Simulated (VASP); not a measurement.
A run of VASP 6.6.1 is set up as follows.

INCAR

```
PREC = Accurate
ENCUT = 520
EDIFF = 1E-6
ISMEAR = 1
SIGMA = 0.2
LREAL = False
LASPH = True
NELM = 60
ALGO = Normal
ISIF = 2
LWAVE = False
LCHARG = False
GGA = RP
IBRION = 2
NSW = 40
EDIFFG = -0.02
```

File KPOINTS:

```
regular mesh
0
Gamma
  7 7 7
```

POSCAR

```
SrHg
1.0
    3.9550000000      0.0000000000      0.0000000000
    0.0000000000      3.9550000000      0.0000000000
    0.0000000000      0.0000000000      3.9550000000
Hg Sr
1 1
Selective dynamics
Direct
    0.0091000000     -0.0318380000      0.0047060000  F F F
    0.4995650000      0.5135310000      0.5129240000  T T T
```

Potentials or basis: VASP PAW PBE potentials, release 64 (Hg, Sr_sv).

Command:

```bash
$ cat potpaw_PBE.64/Hg/POTCAR potpaw_PBE.64/Sr_sv/POTCAR > POTCAR
$ mpirun -np 1 vasp_std > vasp.out
```

Q: Predict the energy gained by relaxing.

A: 16.7 meV/atom.

Q: Estimate the band gap on the k mesh.

A: None (metal or under the smearing width).

Final structure:
```
Hg Sr
1.0
     3.95500    0.00000    0.00000
     0.00000    3.95500    0.00000
     0.00000    0.00000    3.95500
Hg Sr
1 1
Direct
  0.00910 0.96816 0.00471
  0.50965 0.46836 0.50423
```

 The run has no spin-orbit coupling, so splittings on Hg are missing.

Cost: the RPBE relaxation behind this (2 atoms in its input) took 3.4 min on one MPI rank of Intel Xeon 6975P-C (Granite Rapids). The host was shared, so the time is rough.
